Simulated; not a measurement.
## Structure relaxation of As2Se3

Computed with DFT PBE, scalar-relativistic, plane waves, PAW. Cutoff 420 eV, Γ-centred k mesh, Gaussian smearing, no spin polarisation in the final step.

A relaxed cell is given with its space group left out.

```yaml
crystal:
  lattice:
    - [4.52386, 0.00000, 0.00000]
    - [0.00000, 10.98725, 0.00000]
    - [-4.46436, 0.00000, 12.09974]
  atoms:
    - { symbol: As, position: [0.34579, 0.19262, 0.26258] }
    - { symbol: As, position: [0.65421, 0.69262, 0.23742] }
    - { symbol: As, position: [0.65421, 0.80738, 0.73742] }
    - { symbol: As, position: [0.34579, 0.30738, 0.76258] }
    - { symbol: As, position: [0.06931, 0.31840, 0.48107] }
    - { symbol: As, position: [0.93069, 0.81840, 0.01893] }
    - { symbol: As, position: [0.93069, 0.68160, 0.51893] }
    - { symbol: As, position: [0.06931, 0.18160, 0.98107] }
    - { symbol: Se, position: [0.84014, 0.12617, 0.40318] }
    - { symbol: Se, position: [0.15986, 0.62617, 0.09682] }
    - { symbol: Se, position: [0.15986, 0.87383, 0.59682] }
    - { symbol: Se, position: [0.84014, 0.37383, 0.90318] }
    - { symbol: Se, position: [0.27637, 0.38795, 0.33840] }
    - { symbol: Se, position: [0.72363, 0.88795, 0.16160] }
    - { symbol: Se, position: [0.72363, 0.61205, 0.66160] }
    - { symbol: Se, position: [0.27637, 0.11205, 0.83840] }
    - { symbol: Se, position: [0.51868, 0.28462, 0.11917] }
    - { symbol: Se, position: [0.48132, 0.78462, 0.38083] }
    - { symbol: Se, position: [0.48132, 0.71538, 0.88083] }
    - { symbol: Se, position: [0.51868, 0.21538, 0.61917] }
```

Formation energies are uncorrected and refer to the elements' standard structures at the same level.

(1) What space group does it have?

(2) How far does it lie from the elements in energy?

(3) Is it a metal?

## Answers

(1) P2_1/c (No. 14). Conventional cell: a = 4.524 Å, b = 10.987 Å, c = 12.897 Å, β = 110.3°. As on Wyckoff site e (4 atoms of the primitive cell) is coordinated by 3 Se at 2.42–2.46 Å; As on Wyckoff site e (4 atoms of the primitive cell) is coordinated by 3 Se at 2.41–2.47 Å; around Se on Wyckoff site e (4 atoms of the primitive cell) lie 2 As at 2.41–2.45 Å; Se on Wyckoff site e (4 atoms of the primitive cell) is coordinated by 2 As at 2.42–2.46 Å.

(2) -0.122 eV/atom.

(3) No, the gap on the 6×4×4 mesh is 1.52 eV.

The final run used a 6×4×4 mesh on its 20-atom cell and 0.02 eV smearing. Weakly bound directions are ill-defined at this level, which has no dispersion term.

Cost: 3 runs of about 34 core-minutes in all, on AMD EPYC 9R45 (Zen 5) (shared hosts).